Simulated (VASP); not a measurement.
## Cd2TeSe under changes of volume

One of the cells (32.666 Å³/atom); the others are scaled copies at fixed shape and fractional positions:

```xyz
4
Lattice="4.5297 0.0000 0.0000 0.0000 4.5297 0.0000 0.0000 0.0000 6.3683" Properties=species:S:1:pos:R:3 pbc="T T T"
Te    0.0000    0.0000    3.1842
Cd    0.0000    2.2648    1.4795
Cd    2.2648    0.0000    4.8889
Se    2.2648    2.2648    0.0000
```

The cell comes from a database or a generator and needn't be the stable form of this composition.

* Program: VASP 6.6.1
* Functional: PBE
* Potentials or basis: VASP PAW PBE potentials, release 64 (Te, Cd, Se)
* Cutoff: 520 eV
* k mesh: 6 × 6 × 4
* Occupations: fermi-dirac, width 0.05 eV
* Spin: no spin polarisation

| volume (Å³/atom) | energy over the lowest point (meV/atom) | pressure (GPa) | gap on the mesh (eV) | largest force (eV/Å) |
| --- | --- | --- | --- | --- |
| 30.104 | ? | ? | ? | ? |
| 30.744 | 22.00 | 3.4 | 0.54 | 0.004 |
| 31.385 | 10.80 | 2.3 | 0.50 | 0.013 |
| 32.666 | 0.21 | 0.4 | 0.41 | 0.030 |
| 33.306 | 0.00 | -0.3 | 0.37 | 0.038 |
| 33.947 | 2.71 | -1.0 | 0.32 | 0.045 |

Q: What does the run at 30.104 Å³/atom give?

A: Energy over the lowest point 37.77 meV/atom; pressure 4.6 GPa; gap on the mesh 0.59 eV; largest force 0.008 eV/Å.

Worked out: A Birch-Murnaghan fit of order 3 (a polynomial in V^(-2/3)) to the other rows has its minimum at 33.03 Å³/atom with B0 = V·E''(V) = 39 GPa and B' = 4.7 at fixed shape and positions, which overstates the stiffness. It gives 37.74 meV/atom at 30.104 Å³/atom, against the run's 37.77, and -dE/dV = 4.6 GPa, against 4.6. A straight line through the other rows of the gap, of slope -2.21 eV per unit of ln V (its deformation potential), extrapolates to 0.59 eV, against the run's 0.59.

Energies are extrapolated to zero smearing.

Caveats: spin-orbit coupling is left out, which moves the levels of the heavy elements.

Timing: 6 timed runs behind this (PBE equation of state; inputs of 4 atoms) took 67 to 78 s of wall time each (median 70 s), on one MPI rank of Intel Xeon Platinum 8259CL (Skylake/Cascade Lake). Launch command: `mpirun -np 1 vasp_std > vasp.out`. The hosts were shared with other jobs.
